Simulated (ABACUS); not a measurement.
# YAu (Pm-3m) in ABACUS: reference runs

Aim: a first look at YAu with PBE, on the cell as given and on a disturbed one.

Everything below comes from runs of ABACUS 3.10.1. Logs are shortened: lines on timing, memory, paths and dates and some standing lists are left out, and cuts for length are marked.

## 1. The structure

The structure is cubic, space group Pm-3m (No. 221). The conventional cell has a = 3.559 Å, b = 3.559 Å, c = 3.559 Å, α = 90.00°, β = 90.00°, γ = 90.00°. Around Au (site symmetry m-3m) lie 8 Y at 3.08 Å. Y (site symmetry m-3m) is surrounded by 8 Au at 3.08 Å.

## 2. Single point, PBE

Contents of INPUT:

```
INPUT_PARAMETERS
suffix              YAu
calculation         scf
basis_type          pw
pseudo_dir          ./
symmetry            1
dft_functional      pbe
ecutwfc             76
pseudo_rcut         10
nspin               1
nbands              19
ks_solver           dav
smearing_method     fd
smearing_sigma      0.00367493
scf_thr             1e-08
scf_nmax            100
mixing_type         broyden
mixing_beta         0.7
cal_force           1
cal_stress          1
out_chg             1
out_pot             2
out_elf             1
```

Contents of STRU:

```
ATOMIC_SPECIES
Au 196.9666 Au.upf
Y 88.9058 Y.upf

LATTICE_CONSTANT
1.8897261246

LATTICE_VECTORS
3.5590000000 0.0000000000 0.0000000000
0.0000000000 3.5590000000 0.0000000000
0.0000000000 0.0000000000 3.5590000000

ATOMIC_POSITIONS
Direct

Au
0.0
1
0.0000000000 0.0000000000 0.0000000000 1 1 1

Y
0.0
1
0.5000000000 0.5000000000 0.5000000000 1 1 1
```

Contents of KPT:

```
K_POINTS
0
Gamma
8 8 8 0 0 0
```

Potentials or basis: PseudoDojo NC SR 0.4.1 PBE standard, plane waves.

Command:

```bash
OMP_NUM_THREADS=1 mpirun -np 4 abacus > log
```

running log:

```text
ABACUS v3.10.1

               Atomic-orbital Based Ab-initio Computation at UStc

 ------------------------------------------------------------------------------------

 READING GENERAL INFORMATION
                           global_out_dir = OUT.YAu/
                           global_in_card = INPUT
                               pseudo_dir = ./
                              orbital_dir =
                                    DSIZE = 4
                                    GSIZE = 1

 READING UNITCELL INFORMATION
                                    ntype = 2
                  lattice constant (Bohr) = 1.88973
              lattice constant (Angstrom) = 1

 READING ATOM TYPE 1
                               atom label = Au
                      L=0, number of zeta = 1
                      L=1, number of zeta = 1
                      L=2, number of zeta = 1
             number of atom for this type = 1

 READING ATOM TYPE 2
                               atom label = Y
                      L=0, number of zeta = 1
                      L=1, number of zeta = 1
                      L=2, number of zeta = 1
             number of atom for this type = 1

                        TOTAL ATOM NUMBER = 2
DIRECT COORDINATES
    atom                   x                   y                   z     mag                  vx                  vy                  vz
taud_Au1            0.0000000000        0.0000000000        0.0000000000  0.0000        0.0000000000        0.0000000000        0.0000000000
taud_Y1            0.5000000000        0.5000000000        0.5000000000  0.0000        0.0000000000        0.0000000000        0.0000000000

                          Volume (Bohr^3) = 304.215
                             Volume (A^3) = 45.08

 Lattice vectors: (Cartesian coordinate: in unit of a_0)
               +3.559                  +0                  +0
                   +0              +3.559                  +0
                   +0                  +0              +3.559
 Reciprocal vectors: (Cartesian coordinate: in unit of 2 pi/a_0)
            +0.280978                  -0                  +0
                   -0           +0.280978                  -0
                   +0                  -0           +0.280978
 The esolver type has been set to : ksdft_pw

                PAO radial cut off (Bohr) = 10

 Read in pseudopotential file is Au.upf
                     pseudopotential type = NC
          exchange-correlation functional = PBE
                 nonlocal core correction = 1
                        valence electrons = 19
                                     lmax = 3
                           number of zeta = 4
                     number of projectors = 7
                           L of projector = 0
                           L of projector = 0
                           L of projector = 1
                           L of projector = 1
                           L of projector = 2
                           L of projector = 2
                           L of projector = 3
                PAO radial cut off (Bohr) = 10

 Read in pseudopotential file is Y.upf
                     pseudopotential type = NC
          exchange-correlation functional = PBE
                 nonlocal core correction = 1
                        valence electrons = 11
                                     lmax = 2
                           number of zeta = 4
                     number of projectors = 6
                           L of projector = 0
                           L of projector = 0
                           L of projector = 1
                           L of projector = 1
                           L of projector = 2
                           L of projector = 2
     initial pseudo atomic orbital number = 20

 SETUP THE ELECTRONS NUMBER
            electron number of element Au = 19
      total electron number of element Au = 19
             electron number of element Y = 11
       total electron number of element Y = 11
            AUTOSET number of electrons:  = 30
                           occupied bands = 15
                                   NBANDS = 19
                                   NLOCAL = 18

%%%%%%%%%%%%%%%%%%%%%%%%%%%%%%%%%%%%%%%%%%%%%%%%%%%%%%%%%%%%%%%%%%%%%%%%%%%%%%%%%%%%%%%%%%%%%%%%%%%%%%%%%%
 Warning: the number of valence electrons in pseudopotential > 11 for Au: [Xe] 4f14 5d10 6s1
 Warning: the number of valence electrons in pseudopotential > 3 for Y: [Kr] 4d1 5s2
 Pseudopotentials with additional electrons can yield (more) accurate outcomes, but may be less efficient.
 If you're confident that your chosen pseudopotential is appropriate, you can safely ignore this warning.
%%%%%%%%%%%%%%%%%%%%%%%%%%%%%%%%%%%%%%%%%%%%%%%%%%%%%%%%%%%%%%%%%%%%%%%%%%%%%%%%%%%%%%%%%%%%%%%%%%%%%%%%%%

 SETUP THE PLANE WAVE BASIS
 energy cutoff for charge/potential (unit:Ry) = 304
            fft grid for charge/potential = [ 40, 40, 40 ]
                        fft grid division = [ 1, 1, 1 ]
        big fft grid for charge/potential = [ 40, 40, 40 ]
                                     nbxx = 16000
                                     nrxx = 16000

[... 59 lines left out ...]
                     BRAVAIS LATTICE NAME = 01. Cubic P (simple)
                                    ibrav = 1
                       right hand lattice = 1
(for k-lattice: )
                             BRAVAIS TYPE = 1
                     BRAVAIS LATTICE NAME = 01. Cubic P (simple)
                                    ibrav = 1
                       right hand lattice = 1
                        ROTATION MATRICES = 48
                               nkstot_ibz = 35
K-POINTS REDUCTION ACCORDING TO SYMMETRY
     IBZ    DIRECT_X    DIRECT_Y    DIRECT_Z  WEIGHT  ibz2bz
       1  0.00000000  0.00000000  0.00000000  0.0020       0
       2  0.12500000  0.00000000  0.00000000  0.0117       1
       3  0.25000000  0.00000000  0.00000000  0.0117       2
       4  0.37500000  0.00000000  0.00000000  0.0117       3
       5  0.50000000  0.00000000  0.00000000  0.0059       4
       6  0.12500000  0.12500000  0.00000000  0.0234       9
[... 22 lines left out ...]
      29  0.37500000  0.37500000  0.25000000  0.0469     155
      30  0.50000000  0.37500000  0.25000000  0.0469     156
[... 5 further k points ...]

                               nkstot now = 35
[... K-POINTS DIRECT COORDINATES: 35 rows ...]

           k-point number in this process = 35
       minimum distributed K point number = 35
[... stars of the k points ...]

[... K-POINTS CARTESIAN COORDINATES: 35 rows ...]

[... K-POINTS DIRECT COORDINATES: 35 rows ...]

 SETUP PLANE WAVES FOR WAVE FUNCTIONS
     energy cutoff for wavefunc (unit:Ry) = 76
              fft grid for wave functions = [ 40, 40, 40 ]
                    number of plane waves = 4385
                         number of sticks = 325

 PARALLEL PW FOR WAVE FUNCTIONS
     PROC   COLUMNS(POT)             PW
        1             82           1098
        2             81           1095
        3             81           1097
        4             81           1095
 --------------- sum -------------------
        4            325           4385

 SETUP NONLOCAL PSEUDOPOTENTIALS IN PLANE WAVE BASIS
 Au non-local projectors:
 projector 1 L=0
 projector 2 L=0
 projector 3 L=1
 projector 4 L=1
 projector 5 L=2
 projector 6 L=2
 projector 7 L=3
 Y non-local projectors:
 projector 1 L=0
 projector 2 L=0
 projector 3 L=1
 projector 4 L=1
 projector 5 L=2
 projector 6 L=2
      TOTAL NUMBER OF NONLOCAL PROJECTORS = 43

 Init Non-Local PseudoPotential table :
 Init Non-Local-Pseudopotential done.

                                     npwx = 894

 Make real space PAO into reciprocal space.
       max mesh points in Pseudopotential = 1001
     dq(describe PAO in reciprocal space) = 0.01
                                    max q = 1050

 number of pseudo atomic orbitals for Au is 4
WARNING: norm of atomic wavefunction # 4 of atomic type Au is 0.999951, renormalized

 number of pseudo atomic orbitals for Y is 4
WARNING: norm of atomic wavefunction # 3 of atomic type Y is 0.999549, renormalized
WARNING: norm of atomic wavefunction # 4 of atomic type Y is 0.999108, renormalized

 -------------------------------------------
 SELF-CONSISTENT
 -------------------------------------------
                                 init_chg = atomic

 PW ALGORITHM --------------- ION=   1  ELEC=   1--------------------------------
 Notice: Threshold on eigenvalues was too large.
 hsover_error=0.3 > DRHO=0.273407
 Origin diag ethr = 0.01
 New diag ethr = 0.000911355

 Density error is 0.277140722941
                          Error Threshold = 0.000911355284095
----------------------------------------------------------
     Energy           Rydberg                 eV
----------------------------------------------------------
 E_KohnSham     -377.9913354495      -5142.8359567424
 E_Harris       -385.7470242205      -5248.3575159433
 E_Fermi        1.1558219484         15.7257643719
----------------------------------------------------------
[... 87 lines left out ...]
 Density error is 1.30639319807e-09
                          Error Threshold = 3.96837440068e-11
----------------------------------------------------------
     Energy           Rydberg                 eV
----------------------------------------------------------
 E_KohnSham     -378.1234000813      -5144.6327882397
 E_KS(sigma->0) -378.1228825825      -5144.6257473072
 E_Harris       -378.1230467929      -5144.6279815035
 E_band         -28.0114530264       -381.1153704190
 E_one_elec     -137.2512489230      -1867.3990429695
 E_Hartree      80.3685440938        1093.4701396393
 E_xc           -68.0573408796       -925.9676266907
 E_Ewald        -253.1823193748      -3444.7221763537
 E_entropy(-TS) -0.0010349976        -0.0140818650
 E_descf        0.0000000000         0.0000000000
 E_exx          0.0000000000         0.0000000000
 E_Fermi        1.1378857602         15.4817300113
----------------------------------------------------------

 charge density convergence is achieved
 final etot is -5144.6327882 eV
 EFERMI = 15.481730011 eV
The vacuum level is 10.641146795 eV

 STATE ENERGY(eV) AND OCCUPATIONS    NSPIN == 1
 1/35 kpoint (Cartesian) = 0.0000 0.0000 0.0000 (847 pws)
       1       -90.9497     0.00390625
       2       -42.2635     0.00390625
       3       -42.2635     0.00390625
       4       -42.2635     0.00390625
       5       -27.6709     0.00390625
       6       -7.52559     0.00390625
[... 104 lines left out ...]
       6       -7.58271      0.0468750
[... 11 lines left out ...]
      18        18.4153    1.55123e-27
      19        19.6571    2.53471e-38

[... levels at 29 further k points ...]

------------------------------------------------------------------------------------------
 TOTAL-FORCE (eV/Angstrom)
------------------------------------------------------------------------------------------
                       Au1         0.0000000000         0.0000000000         0.0000000000
                        Y1         0.0000000000         0.0000000000         0.0000000000
------------------------------------------------------------------------------------------

----------------------------------------------------------------
 TOTAL-STRESS (KBAR)
----------------------------------------------------------------
        34.1094855496        -0.0000000000        -0.0000000000
        -0.0000000000        34.1094855496        -0.0000000000
        -0.0000000000        -0.0000000000        34.1094855496
----------------------------------------------------------------
 TOTAL-PRESSURE: 34.109486 KBAR

 --------------------------------------------
 !FINAL_ETOT_IS -5144.6327882396835776 eV
 --------------------------------------------
```

Run time: 8 s. Hardware: 4 MPI ranks of Intel Xeon 6975P-C (Granite Rapids), shared host; peak memory 0.24 GiB.

Results:

```yaml
Free_energy: -5144.6328 eV
Pressure: 3.4 GPa
Band_gap_on_the_k_mesh: none (metal or under the smearing width)
```

Levels at points of the mesh, in eV from the Fermi level:
```
           k point  band 12  band 13  band 14  band 15  band 16  band 17  band 18  band 19
(0.00, 0.00, 0.00)    -4.59    -4.59    -4.59     0.78     0.78     4.35     4.35     4.35
(0.50, 0.00, 0.00)    -4.75    -4.43    -3.46    -3.11    -0.14     1.24     1.24     3.81
(0.50, 0.50, 0.00)    -5.14    -3.89    -2.91     0.08     0.08     1.30     3.63     3.63
(0.50, 0.50, 0.50)    -3.86    -3.86    -1.90    -1.90    -1.90    -0.14     5.32     5.32
```

## 3. Single point, PBE (atoms moved at random, drawn with an rms of 0.05 Å)

INPUT is that of step 2.

STRU: that of step 2 with these lines changed.

```diff
@@ -18,3 +18,3 @@
 1
-0.0000000000 0.0000000000 0.0000000000 1 1 1
+-0.0019560000 -0.0047170000 0.0183350000 1 1 1
 
@@ -23,2 +23,2 @@
 1
-0.5000000000 0.5000000000 0.5000000000 1 1 1
+0.5017860000 0.4887540000 0.5046700000 1 1 1
```

KPT is that of step 2.

Potentials or basis: PseudoDojo NC SR 0.4.1 PBE standard, plane waves.

Command:

```bash
OMP_NUM_THREADS=1 mpirun -np 4 abacus > log
```

It took 50 s on 4 MPI ranks of Intel Xeon 6975P-C (Granite Rapids), shared host; peak memory 0.56 GiB.

It converged, with:

```
Free energy            : -5144.6285 eV
Pressure               : 3.5 GPa
Largest force          : 0.156 eV/Å
Band gap on the k mesh : none (metal or under the smearing width)
```

Forces on the atoms (eV/Å):
```
Au   0.038 -0.065 -0.136
Y   -0.038  0.065  0.136
```

Levels at points of the mesh, in eV from the Fermi level:
| k point | band 12 | band 13 | band 14 | band 15 | band 16 | band 17 | band 18 | band 19 |
| --- | --- | --- | --- | --- | --- | --- | --- | --- |
| (0.00, 0.00, 0.00) | -4.60 | -4.59 | -4.59 | 0.77 | 0.78 | 4.34 | 4.34 | 4.35 |
| (0.50, 0.00, 0.00) | -4.76 | -4.43 | -3.46 | -3.11 | -0.13 | 1.25 | 1.25 | 3.82 |
| (0.00, 0.50, 0.00) | -4.76 | -4.43 | -3.46 | -3.11 | -0.13 | 1.25 | 1.25 | 3.82 |
| (0.50, 0.50, 0.00) | -5.14 | -3.89 | -2.92 | 0.08 | 0.08 | 1.30 | 3.62 | 3.62 |
| (0.00, 0.00, 0.50) | -4.76 | -4.43 | -3.46 | -3.10 | -0.13 | 1.25 | 1.25 | 3.82 |
| (0.50, 0.00, 0.50) | -5.14 | -3.89 | -2.92 | 0.08 | 0.08 | 1.31 | 3.62 | 3.63 |
| (0.00, 0.50, 0.50) | -5.14 | -3.89 | -2.91 | 0.08 | 0.08 | 1.31 | 3.62 | 3.63 |
| (0.50, 0.50, 0.50) | -3.86 | -3.86 | -1.91 | -1.90 | -1.90 | -0.13 | 5.32 | 5.32 |

Spin-orbit coupling is left out, which matters for the levels of Au.
